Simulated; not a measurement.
Polymorphs of Al

The calculation used an electronic-structure code, DFT PBE, scalar-relativistic, plane waves, PAW. All cells share a 420 eV cutoff and Γ-centred k meshes spaced at most 0.3 Å⁻¹ (0.19 for metals, 2π included).

These are static lattice energies at zero pressure. Larger cells and other orderings weren't all tried, so the list isn't exhaustive. For metals, differences of a few meV/atom aren't resolved. No run is spin-polarised.

```tsv
#	started from	space group	atoms	V (Å³/atom)	ΔE (meV/atom)	gap on mesh (eV)	rattle test
1	database cell	Fm-3m (No. 225)	1	16.5	0	0.00	-
2	database cell	P6_3/mmc (No. 194)	4	16.6	14	0.00	-
3	sites of a reported F cell, changed	R-3m (No. 166)	4	16.6	14	0.00	returns
4	samarium (9R) type	R-3m (No. 166)	3	16.6	20	0.00	-
5	database cell	P6_3/mmc (No. 194)	2	16.6	32	0.00	-
6	a rattled cell	R-3c (No. 167)	8	17.0	76	0.00	-
7	beta-tungsten (A15) type	Pm-3n (No. 223)	8	16.9	79	0.00	unresolved
8	sites of a reported S cell, changed	R-3c (No. 167)	6	17.6	88	0.00	-
9	database cell	Im-3m (No. 229)	1	16.9	95	0.00	falls lower
10	sites of a reported O cell, changed	R-3m (No. 166)	2	17.7	100	0.00	-
11	omega type	P6/mmm (No. 191)	3	17.2	116	0.00	falls lower
12	black phosphorus type, changed	Fmmm (No. 69)	2	17.9	130	0.00	-
13	a random cell	P-62m (No. 189)	5	18.8	132	0.00	-
14	sites of a reported C cell, changed	I4/mmm (No. 139)	2	18.7	154	0.00	-
15	alpha-gallium type	Cmce (No. 64)	4	20.5	184	0.00	-
16	simple hexagonal type	P6/mmm (No. 191)	1	18.8	219	0.00	falls lower
17	alpha-boron type	R-3m (No. 166)	12	23.7	263	0.00	-
18	beta-tin type	I4_1/amd (No. 141)	2	19.2	280	0.00	-
19	sites of a reported C cell, changed	P6_3/mmc (No. 194)	8	22.8	368	0.00	-
```

The lowest structure: Space group Fm-3m (No. 225), cubic, a = 4.041 Å. Al has 12 Al at 2.86 Å.

```
Al
1.0
     0.00000    2.02046    2.02046
     2.02046    0.00000    2.02046
     2.02046    2.02046    0.00000
Al
1
Direct
  0.00000 0.00000 0.00000
```

The second: Space group P6_3/mmc (No. 194), hexagonal, a = 2.854 Å, c = 9.383 Å. Around Al on Wyckoff site a (2 atoms of the primitive cell) lie 12 Al at 2.85–2.87 Å; Al on Wyckoff site c (2 atoms of the primitive cell) is coordinated by 12 Al at 2.85–2.87 Å.

Cost: 1 run of about 0.045 core-minutes, on Intel Xeon Platinum 8488C (Sapphire Rapids) (shared hosts).